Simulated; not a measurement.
# ZnO with Sn replacing Zn — gradients around a point defect

Defect: Sn replacing Zn, neutral cell, 32 atoms; a supercell of ZnO (wurtzite type, P6_3mc) built from an entry of the Crystallography Open Database (COD), with the ions relaxed around the defect (PBE).

Space group P3m1 (No. 156); a = 6.4986, c = 10.4114 Å, γ = 120.00°.

```
site  Wyckoff  site symmetry       x       y       z
  Sn       1a            3m.  0.0000  0.0000  0.2645
 Zn2       1a            3m.  0.0000  0.0000  0.7392
 Zn3       3d            .m.  0.0016  0.5008  0.2481
 Zn4       3d            .m.  0.9936  0.4968  0.7501
 Zn9       3d            .m.  0.1668  0.8332  0.9873
Zn10       3d            .m.  0.1723  0.8277  0.5077
Zn15       1c            3m.  0.6667  0.3333  0.0027
Zn16       1c            3m.  0.6667  0.3333  0.4947
 O17       3d            .m.  0.1727  0.8273  0.1782
 O18       3d            .m.  0.1705  0.8295  0.6967
 O23       1c            3m.  0.6667  0.3333  0.1927
 O24       1c            3m.  0.6667  0.3333  0.6843
 O25       1a            3m.  0.0000  0.0000  0.4858
 O26       1a            3m.  0.0000  0.0000  0.9328
 O27       3d            .m.  0.0029  0.5014  0.4381
 O28       3d            .m.  0.9943  0.4971  0.9390
```

One atom of each set is listed.

Level of theory: DFT, PBE, plane waves and PAW, scalar-relativistic, 420 eV cutoff, Γ-centred 3×3×2 k-points, Fermi–Dirac smearing 0.01 eV.

Conventions: |V_zz| ≥ |V_yy| ≥ |V_xx|, η = (V_xx − V_yy)/V_zz, C_Q = eQV_zz/h.

Moments used: Q(17O) = -25.58 mb; Q(67Zn) = 122.0 mb. A dash for C_Q marks nuclei without such a moment.

The last gradient column comes from a run on the pure host: its own cell of 4 atoms at the same lattice, PBE, 12×12×7 k-points, ions relaxed with PBE. Small differences can come from the two k-meshes. Its pressure is 5 GPa.

(1) What gradients do the nuclei at and around the defect feel?

Results:

(1) The run is not spin-polarised.

```json
{"site": "Sn", "atoms alike": "1", "distance (Å)": "0.00", "to the next image (Å)": "6.50", "V_zz (10²¹ V/m²)": "-1.96", "η": "0.00", "C_Q (MHz)": "–", "V_zz (η) in the pure host": "Zn 0.52 (0.00)"}
{"site": "O17", "atoms alike": "3", "distance (Å)": "2.14", "to the next image (Å)": "4.99", "V_zz (10²¹ V/m²)": "-0.76", "η": "0.40", "C_Q (MHz)": "0.471", "V_zz (η) in the pure host": "-0.27 (0.00)"}
{"site": "O25", "atoms alike": "1", "distance (Å)": "2.30", "to the next image (Å)": "6.89", "V_zz (10²¹ V/m²)": "-4.44", "η": "0.00", "C_Q (MHz)": "2.75", "V_zz (η) in the pure host": "-0.27 (0.00)"}
{"site": "Zn10", "atoms alike": "3", "distance (Å)": "3.19", "to the next image (Å)": "5.53", "V_zz (10²¹ V/m²)": "-2.16", "η": "0.75", "C_Q (MHz)": "-6.37", "V_zz (η) in the pure host": "0.52 (0.00)"}
{"site": "Zn3", "atoms alike": "3", "distance (Å)": "3.25", "to the next image (Å)": "3.25", "V_zz (10²¹ V/m²)": "1.12", "η": "0.55", "C_Q (MHz)": "3.29", "V_zz (η) in the pure host": "0.52 (0.00)"}
{"site": "Zn9", "atoms alike": "3", "distance (Å)": "3.44", "to the next image (Å)": "5.74", "V_zz (10²¹ V/m²)": "2.75", "η": "0.22", "C_Q (MHz)": "8.11", "V_zz (η) in the pure host": "0.52 (0.00)"}
{"site": "O26", "atoms alike": "1", "distance (Å)": "3.45", "to the next image (Å)": "6.96", "V_zz (10²¹ V/m²)": "-1.24", "η": "0.00", "C_Q (MHz)": "0.768", "V_zz (η) in the pure host": "-0.27 (0.00)"}
{"site": "O27", "atoms alike": "3", "distance (Å)": "3.72", "to the next image (Å)": "3.72", "V_zz (10²¹ V/m²)": "1.01", "η": "0.53", "C_Q (MHz)": "-0.627", "V_zz (η) in the pure host": "-0.27 (0.00)"}
{"site": "O23", "atoms alike": "1", "distance (Å)": "3.83", "to the next image (Å)": "3.83", "V_zz (10²¹ V/m²)": "-0.29", "η": "0.00", "C_Q (MHz)": "0.178", "V_zz (η) in the pure host": "-0.27 (0.00)"}
{"site": "O24", "atoms alike": "1", "distance (Å)": "5.76", "to the next image (Å)": "5.76", "V_zz (10²¹ V/m²)": "-0.037", "η": "0.00", "C_Q (MHz)": "0.023", "V_zz (η) in the pure host": "-0.27 (0.00)"}
{"site": "Zn4", "atoms alike": "3", "distance (Å)": "6.01", "to the next image (Å)": "6.01", "V_zz (10²¹ V/m²)": "0.70", "η": "0.64", "C_Q (MHz)": "2.08", "V_zz (η) in the pure host": "0.52 (0.00)"}
```

The nearest sites are listed, then the nearest (where missing) and the farthest of each element: 11 of 16 sites, with |V_zz| up to 2.19 on the others.

Against the pure host, among the host's own atoms, the gradient tensor moves most on O25 at 2.30 Å, by 4.17 along its most changed direction (V_zz from -0.27 to -4.44); on Zn4, the farthest listed (6.01 Å), it moves by 0.37. On O17, Zn10, Zn3 and O27 the largest value lies along another axis than in the host, so the two V_zz can't be compared directly.

The impurity has 4 O at 2.14–2.30 Å. Its isomer shift, from the density at the nucleus and a line fitted to measured compounds (rms miss 0.12 mm/s), is 2.89 mm/s against SnO₂, with ΔE_Q = 0.16 mm/s.

The defect repeats with the cell of 32 atoms, so it feels its images. Zn3, O27, O23, O24 and Zn4 lie about as near to a second image as to the first, so V_zz and η there (zeros too) aren't those beside a lone defect. The relaxation keeps the site symmetry 3m of the start, so the impurity can move only along its axis; a start off the site could end lower. Without spin–orbit coupling (the program notes it for Sn) the gradients can shift by some per cent, and by up to a factor of two as the program warns. With a gap of 0.3 eV on this mesh, small gradients can still move by 0.1 × 10²¹ V/m² or more as the k-mesh gets denser. The cell keeps the host's lattice, and with the defect in it the PBE pressure is 9 GPa.

The relaxation (8 steps) took 6.7 min of wall time (6.7 min of CPU time) and 1 GiB at its peak, on 1 thread of Arm Neoverse V2 (aarch64; 8 cores open to the job, memory cap 3.0 GiB, no GPU), a shared host with a load of 0.3 a core.
